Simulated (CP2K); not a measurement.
# SiOs under changes of volume

One of the cells (12.677 Å³/atom); the others are scaled copies at fixed shape and fractional positions:

```
Os Si
1.0
     2.93779    0.00000    0.00000
     0.00000    2.93779    0.00000
     0.00000    0.00000    2.93779
Os Si
1 1
Direct
  0.00000 0.00000 0.00000
  0.50000 0.50000 0.50000
```

The cell comes from a database or a generator and needn't be the stable form of this composition.

| Quantity | Value |
| --- | --- |
| Program | CP2K 2026.2 |
| Functional | PBE |
| Potentials or basis | POTENTIAL_UZH Os GTH-PBE-q16, Si GTH-PBE-q4; TZVP-MOLOPT-PBE-GTH basis |
| Density cutoff | 6123 eV |
| k mesh | 9 × 9 × 9 |
| Occupations | fermi-dirac, width 0.05 eV |
| Spin | no spin polarisation |

```csv
volume (Å³/atom),energy over the lowest point (meV/atom),pressure (GPa)
11.917,?,?
12.170,42.89,19.8
12.424,17.73,12.2
12.677,3.86,5.5
12.931,0.00,-0.4
13.185,4.92,-5.7
13.438,17.60,-10.4
```

What does the run at 11.917 Å³/atom give?

Energy over the lowest point 80.65 meV/atom; pressure 28.1 GPa.

Worked out: A Birch-Murnaghan fit of order 3 (a polynomial in V^(-2/3)) to the other rows has its minimum at 12.91 Å³/atom with B0 = V·E''(V) = 286 GPa and B' = 5.3. It gives 80.71 meV/atom at 11.917 Å³/atom, against the run's 80.65, and -dE/dV = 28.3 GPa, against 28.1.

Energies are extrapolated to zero smearing.

Caveats: the basis of atomic orbitals isn't converged, which shifts pressures, moduli and gaps.

Cost: 7 timed runs behind this (PBE single point; inputs of 2 atoms) needed 42 to 53 s of wall time each (median 45 s), on one thread of Arm Neoverse V2. Launch command: `OMP_NUM_THREADS=1 cp2k.psmp -i sios_eos.inp -o sios_eos.out`. The hosts were shared with other jobs, which can slow a run.
